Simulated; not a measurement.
SrMg: what symmetry allows forces and stress to be

```
CELL_PARAMETERS angstrom
0.00000 3.49951 3.49951
3.49951 0.00000 3.49951
3.49951 3.49951 0.00000
ATOMIC_POSITIONS crystal
Sr 0.50000 0.50000 0.50000
Mg 0.02143 0.97857 0.02143
```

Method: DFT PBE, scalar-relativistic, plane waves, PAW.

Settings: cutoff 420 eV, Γ-centred mesh 10×10×10 on the computed 2-atom cell, Gaussian smearing of 0.10 eV; no spin polarisation.

This distorted cell has space group I4mm, with 8 operations.

Task: Without a calculation: in which directions can each atom feel a force?

Result: A force must be left unchanged by every operation that keeps its atom in place, so it lies in the space that those operations leave fixed. Atoms that the group maps onto each other feel forces of one size.
```
atom site symmetry operations at the site equivalent to atom allowed force (Cartesian)
 Sr1            4mm                       8                   1   along (0.00, 1.00, 0.00)
 Mg2            4mm                       8                   2   along (0.00, 1.00, 0.00)
```

That leaves 2 independent force components of 6, tied by 1 condition that the forces sum to zero, so 1 remains. A relaxation in this cell that keeps the symmetry moves the atoms in these directions alone.

Task: And the stress tensor?

Result: It must be invariant under the point group, which leaves 2 independent components: yz, xz, xy vanish; xx = zz.

Task: Do the computed values obey this?

Result: Yes. Forces (eV/Å):
```
Sr1  0.000  0.286  0.000
Mg2  0.000 -0.286  0.000
```

Stress (GPa, compression positive, xx yy zz yz xz xy): 0.03 0.40 0.03 0.00 0.00 0.00. The program imposes the same operations on density, forces and stress, so this confirms the analysis and is no independent test of the calculation.

Run time: the PBE single point behind this (2 atoms in its input) needed 18 s of wall time on one thread (processor not recorded). Command: `dft run input.yaml --threads 1 --pin off --max-ram 1331MiB --backend cpu --events-out ev --progress --plain --runs-dir out`. The program was a development build.
